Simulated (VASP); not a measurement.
# MnH2O2 (Pyrochroite) (P-3m1) in VASP: further runs

Runs on MnH2O2 (Pyrochroite). Level: PBE. Tasks: single point.

Program: VASP 6.6.1. These are calculated values, not measurements. Logs are shortened: lines on timing, memory, paths and dates and some standing lists are left out, and cuts for length are marked.

### 1 The crystal as given

Symmetry: P-3m1, No. 164, trigonal system. Conventional cell: a = 3.250 Å, b = 3.250 Å, c = 4.480 Å, α = 90.00°, β = 90.00°, γ = 120.00°. Around Mn (site symmetry -3m) lie 6 O at 2.13 Å. O (site symmetry 3m) has 1 H at 0.99 Å as nearest neighbours. H (site symmetry 3m) is surrounded by 1 O at 0.99 Å.

### 2 Single point, PBE, collinear spin, ferromagnetic start

INCAR reads:

```
  ADDGRID = F
  ALGO = Normal
  EDIFF = 1E-6
  ENCUT = 500
  GGA = PE
  ISIF = 2
  ISMEAR = 0
  ISPIN = 2
  LASPH = T
  LCHARG = F
  LMAXMIX = 4
  LORBIT = 11
  LREAL = F
  LWAVE = F
  MAGMOM = 4 0 0 0 0
  NELM = 100
  PREC = Accurate
  SIGMA = 0.05
```

KPOINTS reads:

```
k-points
0
Gamma
  8 8 5
```

POSCAR reads:

```
MnH2O2
1.0
    3.2500000000      0.0000000000      0.0000000000
   -1.6250000000      2.8145825623      0.0000000000
    0.0000000000      0.0000000000      4.4800000000
Mn O H
1 2 2
Direct
    0.0320340000      0.0048070000      0.0073130000
    0.6651600000      0.2989960000      0.7797920000
    0.3278260000      0.6568010000      0.2227110000
    0.6398940000      0.3018500000      0.5609210000
    0.3098290000      0.6458780000      0.4516750000
```

Potentials or basis: VASP PAW PBE potentials, release 64 (Mn_pv, O, H).

Command:

```console
> cat potpaw_PBE.64/Mn_pv/POTCAR potpaw_PBE.64/O/POTCAR potpaw_PBE.64/H/POTCAR > POTCAR
> mpirun -np 1 vasp_std > vasp.out
```

OUTCAR:

```text
EDIFF = 1E-6
   ENCUT = 500
   GGA = PE
   ISIF = 2
   ISMEAR = 0
   ISPIN = 2
   LASPH = T
   LORBIT = 11
   LREAL = F
   NELM = 100
   PREC = Accurate

 Found    162 irreducible k-points:

 Following reciprocal coordinates:
            Coordinates               Weight
  0.000000  0.000000  0.000000      1.000000
  0.125000  0.000000  0.000000      2.000000
  0.000000  0.125000  0.000000      2.000000
 -0.125000  0.125000  0.000000      2.000000
  0.250000  0.000000  0.000000      2.000000
  0.000000  0.250000  0.000000      2.000000
   k-points           NKPTS =    162   k-points in BZ     NKDIM =    162   number of bands    NBANDS=     19
   number of dos      NEDOS =    301   number of ions     NIONS =      5
   total plane-waves  NPLWV =  20736
   dimension x,y,z NGX =    24 NGY =   24 NGZ =   36
   dimension x,y,z NGXF=    48 NGYF=   48 NGZF=   72
   ions per type =               1   2   2
   NGX,Y,Z   is equivalent  to a cutoff of  12.28, 12.28, 13.36 a.u.
   NGXF,Y,Z  is equivalent  to a cutoff of  24.55, 24.55, 26.72 a.u.
 SYSTEM =  unknown system
   PREC   = accura    normal or accurate (medium, high low for compatibility)
   ISTART =      0    job   : 0-new  1-cont  2-samecut
   ICHARG =      2    charge: 1-file 2-atom 10-const
   ISPIN  =      2    spin polarized calculation?
   LNONCOLLINEAR =      F non collinear calculations
   LSORBIT =      F    spin-orbit coupling
   LASPH  =      T    aspherical Exc in radial PAW
   ENCUT  =  500.0 eV  36.75 Ry    6.06 a.u.   5.93  5.93  8.17*2*pi/ulx,y,z
   NELM   =    100;   NELMIN=  2; NELMDL= -5     # of ELM steps
   EDIFF  = 0.1E-05   stopping-criterion for ELM
   LREAL  =      F    real-space projection
   EDIFFG = 0.1E-04   stopping-criterion for IOM
   NSW    =      0    number of steps for IOM
   IBRION =     -1    ionic relax: 0-MD 1-quasi-New 2-CG
   NFREE  =      0    steps in history (QN), initial steepest desc. (CG)
   ISIF   =      2    stress and relaxation
   ISYM   =      2    0-nonsym 1-usesym 2-fastsym
   POTIM  = 0.5000    time-step for ionic-motion
   TEBEG  =    0.0;   TEEND  =   0.0 temperature during run
   PSTRESS=    0.0 pullay stress
   NELECT =      27.0000    total number of electrons
   NUPDOWN=      -1.0000    fix difference up-down
   EMIN   =  10.00;   EMAX   =-10.00  energy-range for DOS
   EFERMI =   0.00;   METHOD = LEGACY
   ISMEAR =     0;   SIGMA  =   0.05  broadening in eV -4-tet -1-fermi 0-gaus
   EFERMI_NEDOS =   21; number of points for ismear=-14 and -15
   IALGO  =     38    algorithm
   IMIX   =      4    mixing-type and parameters
     AMIX     =   0.40;   BMIX     =  1.00
     AMIX_MAG =   1.60;   BMIX_MAG =  1.00
  volume/ion in A,a.u.               =       8.20        55.31
  Fermi-wavevector in a.u.,A,eV,Ry     =   1.424528  2.691967 27.610027  2.029280
  Thomas-Fermi vector in A             =   2.545009
   LORBIT       =     11    0 simple, 1 ext, 2 COOP (PROOUT), +10 PAW based schemes
   GGA     = PE    functional components
   LHFCALC =     F    Hartree Fock is set to
   AEXX    =    0.0000 exact exchange contribution
   IVDW    =     0    specifies the selected vdW correction
   LEPSILON=     F    determine dielectric tensor
   LRPA    =     F    only Hartree local field effects (RPA)
 spin polarized calculation
 Gauss-broadening in eV      SIGMA  =   0.05
  energy-cutoff  :      500.00
  volume of cell :       40.98
 maximum number of plane-waves:      1056
   NGX = 11   NGY = 11   NGZ = 17

 number of electron      26.9999987 magnetization       4.9999912

 Free energy of the ion-electron system (eV)
  ---------------------------------------------------
  ext. energy  EPLUGINS =         0.00000000
  ---------------------------------------------------
  free energy    TOTEN  =       -30.90922474 eV

  energy without entropy =      -30.90913266  energy(sigma->0) =      -30.90917870

 E-fermi :   5.4257     XC(G=0): -10.4995

 val. band max:        5.3875486042   @ k =   0.0000   0.0000   0.4000
 cond. band min:       5.4446801580   @ k =   0.0000   0.0000   0.0000
 fundamental gap:      0.0571315539
 Fermi energy:         5.4256796981

 spin component 1

 k-point     1 :       0.0000    0.0000    0.0000
  band No.  band energies     occupation
      1     -45.0154      1.00000
      2     -44.9159      1.00000
      3     -44.9024      1.00000
      4     -16.7808      1.00000
      5     -15.3428      1.00000
      6      -5.4658      1.00000
[... 109 lines left out ...]
      6      -4.8579      1.00000
[... 11 lines left out ...]
     18      10.8164      0.00000
     19      13.2790      0.00000

 [... further k-points ...]

 spin component 2

 k-point     1 :       0.0000    0.0000    0.0000
  band No.  band energies     occupation
      1     -40.2053      1.00000
      2     -40.0857      1.00000
      3     -40.0741      1.00000
      4     -16.5515      1.00000
      5     -15.1323      1.00000
      6      -5.1143      1.00000
[... 109 lines left out ...]
      6      -4.5376      1.00000
[... 11 lines left out ...]
     18      11.5968      0.00000
     19      14.4948      0.00000

 [... further k-points ...]

------------------------ aborting loop because EDIFF is reached ----------------------------------------

  FORCE on cell =-STRESS in cart. coord.  units (eV):
  Direction    XX          YY          ZZ          XY          YZ          ZX
  --------------------------------------------------------------------------------------
  -------------------------------------------------------------------------------------
  Total        3.8682201      3.6546217      1.0039590     -0.1637841     -0.1803560      0.1125553
  in kB      151.2329372    142.8820409     39.2510415     -6.4033468     -7.0512463      4.4004903
  external PRESSURE =     111.1220065 kB  Pullay stress =       0.0000000 kB

 VOLUME and BASIS-vectors are now :
 -----------------------------------------------------------------------------
  energy-cutoff  :      500.00
  volume of cell :       40.98
      direct lattice vectors                 reciprocal lattice vectors
     3.250000000  0.000000000  0.000000000     0.307692308  0.177646237  0.000000000
    -1.625000000  2.814582562  0.000000000     0.000000000  0.355292473  0.000000000
     0.000000000  0.000000000  4.480000000     0.000000000  0.000000000  0.223214286

 POSITION                                       TOTAL-FORCE (eV/Angst)
 -----------------------------------------------------------------------------------
      0.09630      0.01353      0.03276        -0.645506     -0.460960     -0.184635
      1.67590      0.84155      3.49347         0.143940      0.353888     -1.422583
     -0.00187      1.84862      0.99775         0.279597      0.004661      3.106437
      1.58915      0.84958      2.51293         0.119191      0.032391      0.316689
     -0.04261      1.81788      2.02350         0.102777      0.070019     -1.815908
 -----------------------------------------------------------------------------------
    total drift:                               -0.000477     -0.000417      0.000202

  FREE ENERGIE OF THE ION-ELECTRON SYSTEM (eV)
  ---------------------------------------------------
  free  energy   TOTEN  =       -30.9092247389 eV

  energy  without entropy=      -30.9091326620  energy(sigma->0) =      -30.90917870

 total charge

# of ion       s       p       d       tot
------------------------------------------
    1        0.218   6.215   4.987  11.419
    2        1.563   3.569   0.000   5.131
    3        1.562   3.546   0.000   5.108
    4        0.608   0.120   0.000   0.727
    5        0.563   0.094   0.000   0.658
--------------------------------------------------
tot          4.513  13.544   4.987  23.044

 magnetization (x)

# of ion       s       p       d       tot
------------------------------------------
    1        0.027   0.030   4.411   4.468
    2        0.019   0.081   0.000   0.100
    3        0.019   0.082   0.000   0.101
    4        0.007   0.003   0.000   0.010
    5        0.009   0.003   0.000   0.011
--------------------------------------------------
tot          0.081   0.199   4.411   4.691
```

OSZICAR:

```text
N       E                     dE             d eps       ncg     rms          rms(c)
DAV:   1     0.253203734079E+03    0.25320E+03   -0.14609E+04 12320   0.153E+03
DAV:   2    -0.153379541466E+02   -0.26854E+03   -0.25705E+03 13708   0.410E+02
DAV:   3    -0.342675883668E+02   -0.18930E+02   -0.18696E+02 13710   0.119E+02
DAV:   4    -0.345553727671E+02   -0.28778E+00   -0.28688E+00 13627   0.158E+01
DAV:   5    -0.345589721480E+02   -0.35994E-02   -0.35985E-02 13599   0.187E+00    0.184E+01
DAV:   6    -0.311246005284E+02    0.34344E+01   -0.24251E+01 14610   0.472E+01    0.169E+01
DAV:   7    -0.309251234449E+02    0.19948E+00   -0.20078E+00 12956   0.200E+01    0.106E+01
DAV:   8    -0.309193910218E+02    0.57324E-02   -0.25581E-01 14044   0.481E+00    0.553E+00
DAV:   9    -0.309060717014E+02    0.13319E-01   -0.37841E-02 13311   0.208E+00    0.817E-01
DAV:  10    -0.309084176397E+02   -0.23459E-02   -0.16044E-02 13239   0.125E+00    0.289E-01
DAV:  11    -0.309089905659E+02   -0.57293E-03   -0.87985E-04 13155   0.328E-01    0.885E-02
DAV:  12    -0.309091721196E+02   -0.18155E-03   -0.16840E-04 12918   0.130E-01    0.509E-02
DAV:  13    -0.309092209235E+02   -0.48804E-04   -0.56099E-05 13068   0.617E-02    0.237E-02
DAV:  14    -0.309092233354E+02   -0.24119E-05   -0.48289E-06 13627   0.194E-02    0.729E-03
DAV:  15    -0.309092244348E+02   -0.10993E-05   -0.11826E-06  9921   0.819E-03    0.249E-03
DAV:  16    -0.309092247389E+02   -0.30419E-06   -0.35520E-07  8631   0.490E-03
   1 F= -.30909225E+02 E0= -.30909179E+02  d E =-.920770E-04  mag=     5.0000
```

stdout:

```text
POSCAR found type information on POSCAR MnO H
 POSCAR found :  3 types and       5 ions
 scaLAPACK will be used
 LDA part: xc-table for (Slater+PW92), standard interpolation
 POSCAR, INCAR and KPOINTS ok, starting setup
 FFT: planning ... GRIDC
 FFT: planning ... GRID_SOFT
 FFT: planning ... GRID
 WAVECAR not read
 entering main loop
```

Wall time 1.9 min (1 thread of Intel Xeon 6975P-C (Granite Rapids), shared host); peak memory 0.31 GiB.

The run converged, but some of its settings lie outside the range that counts as converged, so its numbers aren't taken as properties of the crystal.

What came out:

* Free energy: -30.9092 eV
* Pressure: 11.1 GPa
* Largest force: 3.119 eV/Å
* Band gap on the k mesh: 0.06 eV, indirect (least direct gap 0.22 eV)
* Net moment: 5.00 μB per cell
* Site moments: Mn +4.47; O +0.10; H +0.01 μB
* Valence electrons inside the program's atomic spheres: Mn 11.42; O 5.13, 5.11; H 0.73, 0.66

Caveat: an odd mesh through Γ misses points on the zone boundary, where band edges often lie; a cell with one magnetic atom can't hold antiferromagnetic order, which such compounds often take.

### 3 Single point, PBE, collinear spin, ferromagnetic start

Edit INCAR of step 2 so:

```diff
@@ -3,3 +3,3 @@
   EDIFF = 1E-6
-  ENCUT = 500
+  ENCUT = 600
   GGA = PE
```

KPOINTS reads:

```
k-points
0
Gamma
  7 7 5
```

POSCAR reads:

```
MnH2O2
1.0
    3.2500000000      0.0000000000      0.0000000000
   -1.6250000000      2.8145825623      0.0000000000
    0.0000000000      0.0000000000      4.4800000000
Mn O H
1 2 2
Direct
    0.0000000000      0.0000000000      0.0000000000
    0.6666666667      0.3333333333      0.7740000000
    0.3333333333      0.6666666667      0.2260000000
    0.6666666667      0.3333333333      0.5540000000
    0.3333333333      0.6666666667      0.4460000000
```

Potentials or basis: VASP PAW PBE potentials, release 64 (Mn_pv, O, H).

Command:

```console
> cat potpaw_PBE.64/Mn_pv/POTCAR potpaw_PBE.64/O/POTCAR potpaw_PBE.64/H/POTCAR > POTCAR
> mpirun -np 1 vasp_std > vasp.out
```

Run time: 30 s. Hardware: 1 thread of Intel Xeon 6975P-C (Granite Rapids), shared host; peak memory 0.21 GiB.

The run converged, but some of its settings lie outside the range that counts as converged, so its numbers aren't taken as properties of the crystal.

What came out:

* Free energy: -31.0631 eV
* Pressure: 11.0 GPa
* Largest force: 1.272 eV/Å
* Band gap on the k mesh: 0.31 eV, indirect (least direct gap 0.47 eV)
* Net moment: 5.00 μB per cell
* Site moments: Mn +4.48; O +0.10; H +0.01 μB
* Valence electrons inside the program's atomic spheres: Mn 11.39; O 5.13; H 0.72

Caveat: an odd mesh through Γ misses points on the zone boundary, where band edges often lie; a cell with one magnetic atom can't hold antiferromagnetic order, which such compounds often take; forces of over 1 eV/Å show positions far from the minimum, so gaps and moduli don't describe the material at rest.

### 4 Single point, PBE, collinear spin, ferromagnetic start

INCAR is that of step 3.

KPOINTS is that of step 3.

POSCAR reads:

```
MnH2O2
1.0
    3.2500000000      0.0000000000      0.0000000000
   -1.6250000000      2.8145825623      0.0000000000
    0.0000000000      0.0000000000      4.4800000000
Mn O H
1 2 2
Direct
    0.0320340000      0.0048070000      0.0073130000
    0.6651600000      0.2989960000      0.7797920000
    0.3278260000      0.6568010000      0.2227110000
    0.6398940000      0.3018500000      0.5609210000
    0.3098290000      0.6458780000      0.4516750000
```

Command:

```console
> cat potpaw_PBE.64/Mn_pv/POTCAR potpaw_PBE.64/O/POTCAR potpaw_PBE.64/H/POTCAR > POTCAR
> mpirun -np 1 vasp_std > vasp.out
```

Wall time 2.8 min (1 thread of Intel Xeon 6975P-C (Granite Rapids), shared host); peak memory 0.33 GiB.

These settings aren't checked as converged: the numbers below hold their error.

Results:

```
Free energy                                           : -30.9188 eV
Pressure                                              : 11.1 GPa
Largest force                                         : 3.126 eV/Å
Band gap on the k mesh                                : 0.06 eV, indirect (least direct gap 0.22 eV)
Net moment                                            : 5.00 μB per cell
Site moments                                          : Mn +4.47; O +0.10; H +0.01 μB
Valence electrons inside the program's atomic spheres : Mn 11.42; O 5.13, 5.11; H 0.73, 0.66
```

Caveat: an odd mesh through Γ misses points on the zone boundary, where band edges often lie; a cell with one magnetic atom can't hold antiferromagnetic order, which such compounds often take.

### 5 Single point, PBE, collinear spin, ferromagnetic start

INCAR reads:

```
PREC = Accurate
ENCUT = 520
EDIFF = 1E-6
ISMEAR = 0
SIGMA = 0.05
LREAL = False
LASPH = True
NELM = 100
ALGO = Fast
ISIF = 2
LWAVE = False
LCHARG = False
ISPIN = 2
MAGMOM = 4 0 0 0 0
LORBIT = 11
LMAXMIX = 4
GGA = PE
NBANDS = 26
```

KPOINTS reads:

```
regular mesh
0
Gamma
  9 9 6
```

POSCAR reads:

```
MnH2O2
3.25
    1.000000000000      0.000000000000      0.000000000000
   -0.500000000000      0.866025403785      0.000000000000
    0.000000000000      0.000000000000      1.378461538462
Mn O H
1 2 2
Direct
    0.0000000000      0.0000000000      0.0000000000
    0.6666666667      0.3333333333      0.7740000000
    0.3333333333      0.6666666667      0.2260000000
    0.6666666667      0.3333333333      0.5540000000
    0.3333333333      0.6666666667      0.4460000000
```

Command:

```console
> cat potpaw_PBE.64/Mn_pv/POTCAR potpaw_PBE.64/O/POTCAR potpaw_PBE.64/H/POTCAR > POTCAR
> mpirun -np 1 vasp_std > vasp.out
```

Wall time 48 s (1 thread of Intel Xeon 6975P-C (Granite Rapids), shared host); peak memory 0.23 GiB.

The run converged. Its results:

```
Free energy                                           : -31.0548 eV
Pressure                                              : 11.2 GPa
Largest force                                         : 1.265 eV/Å
Band gap on the k mesh                                : 0.29 eV, indirect (least direct gap 0.47 eV)
Net moment                                            : 5.00 μB per cell
Site moments                                          : Mn +4.48; O +0.10; H +0.01 μB
Valence electrons inside the program's atomic spheres : Mn 11.39; O 5.13; H 0.72
```

Forces in eV/Å, atoms in the order of the input:
```
Mn   0.000  0.000  0.000
O    0.000  0.000 -1.265
O    0.000  0.000  1.265
H    0.000  0.000  0.384
H    0.000  0.000 -0.384
```

Stress tensor (GPa, compression positive):
```
12.86  0.00  0.00
 0.00 12.86  0.00
 0.00  0.00  7.75
```

Levels at points of the mesh, in eV from the valence-band top:
Spin up:
```tsv
k point	band 14	band 15	band 16	band 17	band 18	band 19
(0.00, 0.00, 0.00)	-2.43	-0.18	-0.18	0.29	3.89	9.10
(0.00, 0.00, 0.50)	-2.50	0.00	0.00	2.28	4.29	8.39
```
Spin down:
| k point | band 9 | band 10 | band 11 | band 12 | band 13 | band 14 |
| --- | --- | --- | --- | --- | --- | --- |
| (0.00, 0.00, 0.00) | -5.34 | -3.75 | -3.75 | 0.77 | 1.73 | 1.73 |
| (0.00, 0.00, 0.50) | -5.18 | -3.98 | -3.98 | 1.53 | 1.67 | 1.67 |

Caveat: an odd mesh through Γ misses points on the zone boundary, where band edges often lie; a cell with one magnetic atom can't hold antiferromagnetic order, which such compounds often take; forces of over 1 eV/Å show positions far from the minimum, so gaps and moduli don't describe the material at rest.

### 6 The reference run

An earlier run on the cell as given: functional PBE; potentials or basis VASP PAW PBE potentials, release 64 (Mn_pv, O, H); cutoff 520 eV; k mesh 9 × 9 × 6; occupations fermi-dirac, width 0.05 eV; collinear spin, ferromagnetic start; starting moments [4.0, 0.0, 0.0, 0.0, 0.0] μB.

* Pressure: 11.1 GPa
* Largest force: 1.264 eV/Å
* Band gap on the k mesh: 0.29 eV, indirect (least direct gap 0.47 eV)
* Net moment: 5.00 μB per cell
* Site moments: Mn +4.48; O +0.10; H +0.01 μB
* Valence electrons inside the program's atomic spheres: Mn 11.39; O 5.13; H 0.72
